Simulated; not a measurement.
# BaMn2As2 (I4/mmm): a series of runs

Runs on BaMn2As2. Level: PBEsol. Tasks: single point, equation of state.

All numbers are computed with an electronic-structure code; they aren't measurements. Logs are shortened: lines on timing, memory, paths and dates and some standing lists are left out, and cuts for length are marked.

## Step 1: The crystal as given

The structure is tetragonal, space group I4/mmm (No. 139). The conventional cell has a = 4.264 Å, b = 4.264 Å, c = 13.381 Å, α = 90.00°, β = 90.00°, γ = 90.00°. Ba (site symmetry 4/mmm) has 8 As at 3.54 Å and 8 Mn at 3.97 Å as nearest neighbours. As (site symmetry 4mm) is surrounded by 4 Mn at 2.61 Å. Mn (site symmetry -4m2) is surrounded by 4 As at 2.61 Å.

The cell is a database's computed one.

## Step 2: Single point, PBEsol, collinear spin, ferromagnetic start, 22.87 Å³/atom (volume scaled by 0.94)

The input, input.yaml:

```yaml
crystal:
  lattice:
    - [-2.0883206095, 2.0883206095, 6.5539066803]
    - [2.0883206095, -2.0883206095, 6.5539066803]
    - [2.0883206095, 2.0883206095, -6.5539066803]
  atoms:
    - { symbol: Ba, position: [0.0, 0.0, 0.0] }
    - { symbol: As, position: [0.36192328, 0.36192328, 0.0] }
    - { symbol: As, position: [0.63807672, 0.63807672, 0.0] }
    - { symbol: Mn, position: [0.25, 0.75, 0.5], spin: 4.0 }
    - { symbol: Mn, position: [0.75, 0.25, 0.5], spin: 4.0 }
kpoints:
  mp_grid: { grid: [9, 9, 9] }
scf:
  occupations: { method: fermi_dirac, width: 0.05 }
hamiltonian:
  xc: pbesol
  pseudopotentials: { kind: all_electron, lapw: { basis_error: 0.002 } }
magnetization:
  spin_polarized: true
output:
  forces: true
  stress: true
  eigenvalues: true
```

Potentials or basis: all-electron LAPW, scalar-relativistic.

Started as:

```
dft run input.yaml --threads 4 --pin off --max-ram 14336MiB --backend cpu --events-out ev --progress --plain --runs-dir out
```

What it wrote:

```text
Warning: RAYON_NUM_THREADS=4 ignored (pool sized by the plan → 4); use --threads N
LAPW: plane waves up to 8.245 Å⁻¹, error target 2.0e-3 eV per atom; small_component_spin mean_spin; Mn in spheres of 1.285 Å, 15 of its electrons in bands, Dirac shells []; As in spheres of 1.267 Å, 23 of its electrons in bands, Dirac shells []; Ba in spheres of 1.288 Å, 28 of its electrons in bands, Dirac shells [] (how accurate: hamiltonian.pseudopotentials.lapw.basis_error, Limitations)
Engine: dft, aarch64-unknown-linux-gnu
Pseudopotentials: kind: all_electron
Pseudopotential: Ba, LAPW, valence charge 28, lapw/all_electron/scalar/gaussian/Ba, Koelling and Harmon's equation, gaussian nucleus
Pseudopotential: As, LAPW, valence charge 23, lapw/all_electron/scalar/gaussian/As, Koelling and Harmon's equation, gaussian nucleus
Pseudopotential: Mn, LAPW, valence charge 15, lapw/all_electron/scalar/gaussian/Mn, Koelling and Harmon's equation, gaussian nucleus
Functional definition: PBEsol
  exchange = pbesol_x
  correlation = pbesol_c
Crystal: 5 atoms, lattice volume = 114.329 Å³
Basis set: ecut = 259.01964476956203 eV, 1117 PW (Γ), FFT grids on a1+a3, a2+a3, a3, exchange–correlation at level 2
Bands: 68, of which v1, the nominal top of the filled ones, is band 52 counted from 1 (51 counted from 0)
Symmetry: 16 space group operations
Space group: I4/mmm (ITA 139), of the structure as read, at distance tolerance 4.9e-5 Å
Magnetic group: BNS 139.531 (UNI 1191), of the structure as read, at distance tolerance 4.9e-5 Å
k-points: 75 of 729
Non-local potential: Ba, projectors of the file, none
Non-local potential: As, projectors of the file, none
Non-local potential: Mn, projectors of the file, none
Initial density: superposition of atomic densities (chi_scale 0.1, normalization cell, long waves kept (reshape's long-wave potential 0.07 eV rms))
Starting moments: Σ|m| = 8 μB on 2 of 5 sites
Initial wavefunctions: plane waves of lowest kinetic energy (no species holds an atomic orbital)
Functional: x = pbesol(κ = 0.804, μ = 0.12345679012345678), c = pbesol(β = 0.046)
iter 1 solved again at ethr=1.13e-3 eV; its pass at ethr=1.00e-1 eV (dr2=1.17e0 eV) is discarded
SCF iter   1: F=—  HF=-407245.483151 eV  |F-HF|=—  |Δ(HF+E_count)|=         —  Δρ=1.38e-2 (↑6.57e-3 ↓1.38e-2)  dr2=1.17e0  dr2_m=5.51e-2  M=7.143 μB ∫|m|=7.474 μB  β_m=0.30  ethr=1.13e-3  ⟨swp⟩=2.0  Hψ=64822  notcnv=0
Mixer restart at iter 1: flushing history
preconditioner: auto → Kerker (q_TF=auto, 2.686 Å⁻¹)  [metal: Δε(μ)=0.003 eV  Ē_g=9.538 eV  σ=0.050 eV  W_gap=0.01  n_scr=32 (ndim 8)  ℏωp=19.6 eV  f_vac=0.000  D(μ)=4.87/eV (n_scr^D=32)]
spin=Collinear: Kerker preconditioning applied to the charge; magnetization (m = ρ↑ − ρ↓) channel mixes plain (no charge-response kernel on spin).
SCF iter   2: F=—  HF=-407245.490628 eV  |F-HF|=—  |Δ(HF+E_count)|=   7.48e-3  Δρ=1.08e-2 (↑6.27e-3 ↓1.08e-2)  dr2=7.45e-1  dr2_m=3.55e-2  M=7.077 μB ∫|m|=7.439 μB  β_m=0.59  ethr=1.13e-3  ⟨swp⟩=2.1  Hψ=31177  notcnv=0
SCF iter   3: F=—  HF=-407245.475513 eV  |F-HF|=—  |Δ(HF+E_count)|=   1.51e-2  Δρ=6.09e-3 (↑3.52e-3 ↓6.09e-3)  dr2=5.42e-1  dr2_m=3.41e-3  M=6.974 μB ∫|m|=7.418 μB  β_m=0.53  ethr=7.17e-4  ⟨swp⟩=2.0  Hψ=31201  notcnv=0
SCF iter   4: F=—  HF=-407245.389189 eV  |F-HF|=—  |Δ(HF+E_count)|=   8.63e-2  Δρ=1.97e-3 (↑1.97e-3 ↓1.54e-3)  dr2=8.74e-2  dr2_m=2.52e-4  M=6.899 μB ∫|m|=7.396 μB  β_m=0.73  ethr=5.22e-4  ⟨swp⟩=2.4  Hψ=30376  notcnv=0
SCF iter   5: F=—  HF=-407245.384818 eV  |F-HF|=—  |Δ(HF+E_count)|=         —  Δρ=1.46e-3 (↑1.46e-3 ↓8.64e-4)  dr2=3.11e-2  dr2_m=4.44e-4  M=6.968 μB ∫|m|=7.458 μB  β_m=0.73  ethr=8.40e-5  ⟨swp⟩=2.0  Hψ=28989  notcnv=0
Mixer restart at iter 5: flushing history
the basis was enlarged: its passes take 835.9 KiB over the memory plan, 4 of 4 planned eigensolver slots
SCF iter   6: F=—  HF=-407245.379275 eV  |F-HF|=—  |Δ(HF+E_count)|=   5.54e-3  Δρ=7.10e-4 (↑7.10e-4 ↓6.77e-4)  dr2=5.28e-3  dr2_m=1.49e-5  M=6.963 μB ∫|m|=7.456 μB  β_m=0.59  ethr=2.99e-5  ⟨swp⟩=2.3  Hψ=29874  notcnv=0
SCF iter   7: F=—  HF=-407245.376674 eV  |F-HF|=—  |Δ(HF+E_count)|=   2.60e-3  Δρ=8.65e-4 (↑8.65e-4 ↓5.18e-4)  dr2=1.02e-2  dr2_m=1.82e-4  M=6.996 μB ∫|m|=7.484 μB  β_m=0.63  ethr=5.08e-6  ⟨swp⟩=3.0  Hψ=29982  notcnv=0
SCF iter   8: F=—  HF=-407245.376577 eV  |F-HF|=—  |Δ(HF+E_count)|=   9.72e-5  Δρ=4.43e-4 (↑4.26e-4 ↓4.43e-4)  dr2=2.44e-3  dr2_m=6.71e-5  M=7.023 μB ∫|m|=7.507 μB  β_m=0.43  ethr=5.08e-6  ⟨swp⟩=2.0  Hψ=28943  notcnv=0
iter 9 solved again at ethr=1.91e-7 eV; its pass at ethr=2.35e-6 eV (dr2=1.99e-4 eV) is discarded
SCF iter   9: F=—  HF=-407245.374926 eV  |F-HF|=—  |Δ(HF+E_count)|=   1.65e-3  Δρ=2.12e-4 (↑1.37e-4 ↓2.12e-4)  dr2=1.99e-4  dr2_m=1.56e-5  M=7.051 μB ∫|m|=7.533 μB  β_m=0.76  ethr=1.91e-7  ⟨swp⟩=2.0  Hψ=49241  notcnv=0
SCF iter  10: F=—  HF=-407245.374860 eV  |F-HF|=—  |Δ(HF+E_count)|=   6.67e-5  Δρ=3.46e-5 (↑3.46e-5 ↓3.34e-5)  dr2=7.90e-6  dr2_m=4.29e-7  M=7.057 μB ∫|m|=7.539 μB  β_m=0.74  ethr=1.91e-7  ⟨swp⟩=2.5  Hψ=29021  notcnv=0
SCF iter  11: F=—  HF=-407245.374859 eV  |F-HF|=—  |Δ(HF+E_count)|=   3.82e-7  Δρ=2.27e-5 (↑2.27e-5 ↓2.22e-5)  dr2=5.60e-6  dr2_m=5.01e-8  M=7.055 μB ∫|m|=7.537 μB  β_m=0.87  ethr=7.60e-9  ⟨swp⟩=2.0  Hψ=28945  notcnv=0
SCF iter  12: F=—  HF=-407245.374860 eV  |F-HF|=—  |Δ(HF+E_count)|=   7.06e-7  Δρ=1.37e-5 (↑1.37e-5 ↓1.23e-5)  dr2=2.05e-6  dr2_m=8.99e-9  M=7.055 μB ∫|m|=7.537 μB  β_m=0.85  ethr=5.38e-9  ⟨swp⟩=2.0  Hψ=28937  notcnv=0
SCF iter  13: F=—  HF=-407245.374859 eV  |F-HF|=—  |Δ(HF+E_count)|=   1.09e-6  Δρ=4.61e-6 (↑4.61e-6 ↓3.05e-6)  dr2=1.50e-7  dr2_m=2.02e-9  M=7.055 μB ∫|m|=7.537 μB  β_m=0.92  ethr=1.98e-9  ⟨swp⟩=2.2  Hψ=28961  notcnv=0
SCF iter  14: F=—  HF=-407245.374859 eV  |F-HF|=—  |Δ(HF+E_count)|=   3.13e-8  Δρ=1.32e-6 (↑1.10e-6 ↓1.32e-6)  dr2=1.36e-8  dr2_m=1.04e-10  M=7.055 μB ∫|m|=7.536 μB  β_m=0.96  ethr=1.44e-10  ⟨swp⟩=3.0  Hψ=29242  notcnv=0
SCF iter  15: F=-407245.374859 eV  HF=-407245.374859 eV  |F-HF|=1.01e-8  |Δ(HF+E_count)|=   1.11e-9  Δρ=6.45e-7 (↑6.34e-7 ↓6.45e-7)  dr2=5.01e-9  dr2_m=4.84e-12  M=7.055 μB ∫|m|=7.536 μB  ethr=1.31e-11  ⟨swp⟩=2.1  Hψ=28949  notcnv=0
SCF 1 converged in 15 iterations: F = -407245.374859 eV  dr2 = 5.01e-9
the search or the solves at the SCF's close seem to have found levels that the self-consistency loop had missed (the run counts 1). By its estimate they hold under 1e-12 electrons; where the run keeps them, the occupations were computed again with them
WARN: an SCF from antiferromagnetic starting moments (0.00, 0.00, 0.00, -4.00, 4.00 Bohr magnetons, atom by atom) was not made, by what the run has read of turns of its moments that order reads lower: the deck asks for what bars it, or types moments that do (magnetization.spin_polarized, in the input reference, names some of the keys), or the run goes by scf.lower_state_search: light, the default, which as a rule tries one only behind a close that has lost an order of both signs, or on which an open d or half-filled 4f shell of a PAW file has lost a moment that was set nearer to Hund's than to what is left; or, under a Hubbard U, one that names an f shell that the input leaves bare beside given moments, or a larger moment for a shell of low spin that is given one. standard, with a start from the atoms, tries one behind each close (in a relaxation, ahead of its steps or at their end). To set out from that order, type those moments (crystal.atoms[].spin; where shells were raised to Hund's moment, beside crystal.symmetry.detect: false) under scf.lower_state_search: light. The bands of the close that named these starting moments, or of the one ahead of a search that led to it (under cold or Methfessel-Paxton smearing those of the Gaussian ahead of it) read a cost of -638.49 meV for the turn to them, carried on from a small turn (-638.49 by the pairs of d shells alone)
SCF converged after 15 iterations
Magnetization: 7.0546 μB (55.5273 up, 48.4727 down)
Absolute magnetization: 7.5365 μB (∫|ρ↑−ρ↓|)
Spin contamination: 0.2534 ħ² per cell (⟨S²⟩ above its minimum at these occupations)
Per-site moments (μB) at R_I (Å): [(0.01801124410157584, 1.2875367325078564), (-0.08493906492928716, 1.2669576364730237), (-0.08493906492928716, 1.2669576364730237), (3.4281757043245378, 1.2851739410374663), (3.4281757043245378, 1.2851739410374663)]
Free energy (F): -407245.374859 eV
Harris-Foulkes:  -407245.374859 eV  (|F-HF|=1.01e-8)
Internal energy: -407245.333755 eV  (E = F + TS)
E sigma→0 (E₀):  -407245.354307 eV
Entropy (-TS):   -0.041104 eV (-8.221 meV/atom)
Fermi energy:    12.249190 eV
--- Per-component energies (eV) ---
  E_band       = -5186.906969
  E_kinetic    = 425237.189031
  E_xc         = -12570.018205
  E_electrostatic = -819912.504581  (all electrons and nuclei)
  E_smearing   = -0.041104  (= −TS)
  E_closure    = 0.000000  (closes the sum)
  E_atoms      = -407210.629747  (free atoms, spherical and without spin; not in F)
  Σ components = -407245.374859   (vs F -407245.374859, Δ=0.00e0)
  Basis errors (estimates in eV, not in F): energy 8.3e-4 per atom: plane waves 7.6e-4 (4.4e-4 summed), levels above the bands 3.7e-60, relativity 3.6e-8, radial functions 7.6e-5, core shells 7.5e-9; eigenvalues (radial functions only) 7.7e-6; not estimated: angular momenta, meshes, grids; target (lapw.basis_error) 2.0e-3; muffin-tin radii Mn 1.285 Å, As 1.267 Å, Ba 1.288 Å
--- Forces (eV/Å), atoms counted from 1 ---
  atom   1  Ba    -0.00000000    -0.00000000     0.00000000
  atom   2  As     0.00000000     0.00000000    -0.79763714
  atom   3  As     0.00000000     0.00000000     0.79763714
  atom   4  Mn    -0.00000000     0.00000000     0.00000000
  atom   5  Mn    -0.00000000    -0.00000000     0.00000000
  max |Σ_I F_I| component: 1.30e-18 eV/Å
--- Stress (GPa, compression-positive) ---
       -5.517563       0.000000       0.000000
        0.000000      -5.517563       0.000000
        0.000000       0.000000      -5.787683
  P = ⅓ Tr σ = -5.6076 GPa (-56.076 kbar)
--- Band table (eV; the first three rows and the last of 150) ---
  k-point 0 ↑: bands = ["-225.2638", "-172.2396", "-172.2396", "-162.4840", "-162.4840", "-162.4678", "-115.8132", "-115.8132", "-115.7918", "-115.7918", "-115.7918", "-115.7918", "-71.4154", "-71.4103", "-71.3986", "-71.3986", "-71.3949", "-68.3392", "-68.3287", "-37.3918", "-37.3796", "-37.1558", "-37.1558", "-37.0969", "-37.0969", "-23.0516", "-23.0516", "-23.0511", "-23.0511", "-23.0468", "-23.0447", "-23.0371", "-23.0362", "-23.0260", "-23.0256", "-15.6957", "-1.1097", "-0.7718", "-0.7718", "0.5355", "2.0047", "7.0303", "8.5300", "8.5442", "8.5442", "9.1809", "9.4751", "9.4751", "10.0281", "10.0381", "10.7920", "11.0365", "11.0365", "11.4662", "12.5500", "13.4317", "13.4317", "13.8170", "13.9617", "15.6407", "15.9002", "15.9452", "16.8496", "17.0949", "17.0949", "19.1708", "19.1828", "19.1828"]
[... 3 lines left out ...]
```

It took 81 s on 4 threads of Arm Neoverse V2, shared host; peak memory 1.7 GiB.

Results:

| Item | Value |
| --- | --- |
| Free energy | -407245.3749 eV |
| Pressure | -5.6 GPa |
| Largest force | 0.798 eV/Å |
| Band gap on the k mesh | none (metal or under the smearing width) |
| Net moment | 7.05 μB per cell |
| Absolute moment | 7.54 μB per cell |
| Site moments | Ba +0.02; As -0.08; Mn +3.43 μB |

Caveat: the magnetic or orbital state may not be the lowest; only a ferromagnetic start was run, and an antiferromagnetic order may lie lower in energy.

## Step 3: Single point, PBEsol, collinear spin, ferromagnetic start, 23.35 Å³/atom (volume scaled by 0.96)

input.yaml: that of step 2 with these lines changed.

```diff
@@ -2,5 +2,5 @@
   lattice:
-    - [-2.0883206095, 2.0883206095, 6.5539066803]
-    - [2.0883206095, -2.0883206095, 6.5539066803]
-    - [2.0883206095, 2.0883206095, -6.5539066803]
+    - [-2.1030275772, 2.1030275772, 6.6000624734]
+    - [2.1030275772, -2.1030275772, 6.6000624734]
+    - [2.1030275772, 2.1030275772, -6.6000624734]
   atoms:
```

Potentials or basis: all-electron LAPW, scalar-relativistic.

Started as:

```
dft run input.yaml --threads 4 --pin off --max-ram 14336MiB --backend cpu --events-out ev --progress --plain --runs-dir out
```

Wall time 77 s (4 threads of Arm Neoverse V2, shared host); peak memory 1.7 GiB.

The run converged. Its results:

```
Free energy            : -407245.2864 eV
Pressure               : -6.0 GPa
Largest force          : 0.786 eV/Å
Band gap on the k mesh : none (metal or under the smearing width)
Net moment             : 7.33 μB per cell
Absolute moment        : 7.78 μB per cell
Site moments           : Ba +0.02; As -0.08; Mn +3.54 μB
```

Caveat: the magnetic or orbital state may not be the lowest; only a ferromagnetic start was run, and an antiferromagnetic order may lie lower in energy.

## Step 4: Single point, PBEsol, collinear spin, ferromagnetic start, 23.84 Å³/atom (volume scaled by 0.98)

input.yaml: that of step 3 with these lines changed.

```diff
@@ -2,5 +2,5 @@
   lattice:
-    - [-2.1030275772, 2.1030275772, 6.6000624734]
-    - [2.1030275772, -2.1030275772, 6.6000624734]
-    - [2.1030275772, 2.1030275772, -6.6000624734]
+    - [-2.117531674, 2.117531674, 6.645581584]
+    - [2.117531674, -2.117531674, 6.645581584]
+    - [2.117531674, 2.117531674, -6.645581584]
   atoms:
```

Started as:

```
dft run input.yaml --threads 4 --pin off --max-ram 14336MiB --backend cpu --events-out ev --progress --plain --runs-dir out
```

It took 77 s on 4 threads of Arm Neoverse V2, shared host; peak memory 1.7 GiB.

Results (log left out):

```yaml
Free_energy: -407245.1914 eV
Pressure: -6.5 GPa
Largest_force: 0.781 eV/Å
Band_gap_on_the_k_mesh: none (metal or under the smearing width)
Net_moment: 7.57 μB per cell
Absolute_moment: 7.98 μB per cell
Site_moments: Ba +0.03; As -0.07; Mn +3.63 μB
```

Caveat: the magnetic or orbital state may not be the lowest; only a ferromagnetic start was run, and an antiferromagnetic order may lie lower in energy.

## Step 5: Single point, PBEsol, collinear spin, ferromagnetic start, 24.33 Å³/atom

input.yaml: that of step 4 with these lines changed.

```diff
@@ -2,5 +2,5 @@
   lattice:
-    - [-2.117531674, 2.117531674, 6.645581584]
-    - [2.117531674, -2.117531674, 6.645581584]
-    - [2.117531674, 2.117531674, -6.645581584]
+    - [-2.1318397545, 2.1318397545, 6.6904855244]
+    - [2.1318397545, -2.1318397545, 6.6904855244]
+    - [2.1318397545, 2.1318397545, -6.6904855244]
   atoms:
```

Started as:

```
dft run input.yaml --threads 4 --pin off --max-ram 14336MiB --backend cpu --events-out ev --progress --plain --runs-dir out
```

Wall time 77 s (4 threads of Arm Neoverse V2, shared host); peak memory 1.7 GiB.

Results (log left out):

```
Free energy            : -407245.0899 eV
Pressure               : -6.9 GPa
Largest force          : 0.776 eV/Å
Band gap on the k mesh : none (metal or under the smearing width)
Net moment             : 7.78 μB per cell
Absolute moment        : 8.17 μB per cell
Site moments           : Ba +0.03; As -0.07; Mn +3.72 μB
```

Caveat: the magnetic or orbital state may not be the lowest; only a ferromagnetic start was run, and an antiferromagnetic order may lie lower in energy.

## Step 6: Single point, PBEsol, collinear spin, ferromagnetic start, 24.81 Å³/atom (volume scaled by 1.02)

input.yaml: that of step 5 with these lines changed.

```diff
@@ -2,5 +2,5 @@
   lattice:
-    - [-2.1318397545, 2.1318397545, 6.6904855244]
-    - [2.1318397545, -2.1318397545, 6.6904855244]
-    - [2.1318397545, 2.1318397545, -6.6904855244]
+    - [-2.14595831, 2.14595831, 6.7347946668]
+    - [2.14595831, -2.14595831, 6.7347946668]
+    - [2.14595831, 2.14595831, -6.7347946668]
   atoms:
```

Potentials or basis: all-electron LAPW, scalar-relativistic.

Started as:

```
dft run input.yaml --threads 4 --pin off --max-ram 14336MiB --backend cpu --events-out ev --progress --plain --runs-dir out
```

Wall time 73 s (4 threads of Arm Neoverse V2, shared host); peak memory 1.7 GiB.

The run converged. Its results:

* Free energy: -407244.9825 eV
* Pressure: -7.2 GPa
* Largest force: 0.770 eV/Å
* Band gap on the k mesh: none (metal or under the smearing width)
* Net moment: 7.98 μB per cell
* Absolute moment: 8.34 μB per cell
* Site moments: Ba +0.03; As -0.06; Mn +3.80 μB

Caveat: the magnetic or orbital state may not be the lowest; only a ferromagnetic start was run, and an antiferromagnetic order may lie lower in energy.

## Step 7: Single point, PBEsol, collinear spin, ferromagnetic start, 25.30 Å³/atom (volume scaled by 1.04)

input.yaml: that of step 6 with these lines changed.

```diff
@@ -2,5 +2,5 @@
   lattice:
-    - [-2.14595831, 2.14595831, 6.7347946668]
-    - [2.14595831, -2.14595831, 6.7347946668]
-    - [2.14595831, 2.14595831, -6.7347946668]
+    - [-2.1598934947, 2.1598934947, 6.7785283252]
+    - [2.1598934947, -2.1598934947, 6.7785283252]
+    - [2.1598934947, 2.1598934947, -6.7785283252]
   atoms:
```

Started as:

```
dft run input.yaml --threads 4 --pin off --max-ram 14336MiB --backend cpu --events-out ev --progress --plain --runs-dir out
```

It took 71 s on 4 threads of Arm Neoverse V2, shared host; peak memory 1.6 GiB.

Results (log left out):

* Free energy: -407244.8703 eV
* Pressure: -7.5 GPa
* Largest force: 0.765 eV/Å
* Band gap on the k mesh: none (metal or under the smearing width)
* Net moment: 8.18 μB per cell
* Absolute moment: 8.50 μB per cell
* Site moments: Ba +0.03; As -0.06; Mn +3.87 μB

Caveat: the magnetic or orbital state may not be the lowest; only a ferromagnetic start was run, and an antiferromagnetic order may lie lower in energy.

## Step 8: Single point, PBEsol, collinear spin, ferromagnetic start, 25.78 Å³/atom (volume scaled by 1.06)

input.yaml: that of step 7 with these lines changed.

```diff
@@ -2,5 +2,5 @@
   lattice:
-    - [-2.1598934947, 2.1598934947, 6.7785283252]
-    - [2.1598934947, -2.1598934947, 6.7785283252]
-    - [2.1598934947, 2.1598934947, -6.7785283252]
+    - [-2.173651149, 2.173651149, 6.8217048289]
+    - [2.173651149, -2.173651149, 6.8217048289]
+    - [2.173651149, 2.173651149, -6.8217048289]
   atoms:
```

Started as:

```
dft run input.yaml --threads 4 --pin off --max-ram 14336MiB --backend cpu --events-out ev --progress --plain --runs-dir out
```

Run time: 75 s. Hardware: 4 threads of Arm Neoverse V2, shared host; peak memory 1.6 GiB.

The run converged. Its results:

```
Free energy            : -407244.7534 eV
Pressure               : -7.8 GPa
Largest force          : 0.767 eV/Å
Band gap on the k mesh : none (metal or under the smearing width)
Net moment             : 8.34 μB per cell
Absolute moment        : 8.64 μB per cell
Site moments           : Ba +0.03; As -0.05; Mn +3.94 μB
```

Caveat: the magnetic or orbital state may not be the lowest; only a ferromagnetic start was run, and an antiferromagnetic order may lie lower in energy.

## Step 9: Equation of state, PBEsol, collinear spin, ferromagnetic start

Potentials or basis: all-electron LAPW, scalar-relativistic.

This step only gathers the single runs of the series.

What came out:

```
Equilibrium volume : outside the volumes run
```

Energy against volume, from the lowest point:
```
volume (Å³/atom)  energy (meV/atom)
          22.866               0.00
          23.352              17.68
          23.839              36.69
          24.325              56.99
          24.812              78.47
          25.298             100.91
          25.785             124.29
```

Caveat: the magnetic or orbital state may not be the lowest. The run has no spin-orbit coupling, so splittings on Ba are missing.
